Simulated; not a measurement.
Input and command of a calculation (plane waves; scalar-relativistic PAW potentials unless the input names others):

```yaml
crystal:
  lattice:
    - [3.7210573908, 0.0, 0.0]
    - [0.0, 3.7210573908, 0.0]
    - [0.0, 0.0, 3.7210573908]
  atoms:
    - { symbol: Ti, position: [0.0, 0.0, 0.0], spin: -0.43 }
    - { symbol: Co, position: [0.0, 0.5, 0.5], spin: 1.22 }
    - { symbol: Co, position: [0.5, 0.0, 0.5], spin: 1.22 }
    - { symbol: Co, position: [0.5, 0.5, 0.0], spin: 1.22 }
basis:
  ecutwfc: 420
kpoints:
  mp_grid: { grid: [12, 12, 12] }
hamiltonian:
  xc: pbe
scf:
  occupations: { method: fermi_dirac, width: 0.3 }
  n_extra_bands: 0
  max_iter: 60
output:
  forces: true
  eigenvalues: true
  stress: true
magnetization:
  spin_polarized: true
```

```bash
dft run input.yaml --threads 1 --pin off --max-ram 2560MiB --backend cpu --events-out ev --progress --plain --runs-dir out
```

Problem. Will this input run?

Solution. The program refuses it, because of too few bands (scf.n_extra_bands: not typed → 0). Also changed, but not at fault: scf.occupations: {"method": "gaussian", "width": 0.1} → {"method": "fermi_dirac", "width": 0.3}. With the sound run's settings it is accepted.

Abridged log:
```
Error: inconsistent input (scf.n_extra_bands): n_bands = 32 cannot host the net starting moment |Σ_I m_I| = 3.2300 μB: with N_el = 63 the majority spin channel must hold (N_el + |M|)/2 = 33.1150 electrons at no more than one per band — at least 34 bands (32 bands cap the reachable moment at 2·n_bands − N_el = 1.0000 μB); raise scf.n_extra_bands until at least 34 bands are solved (omitted, it auto-derives to 43)
```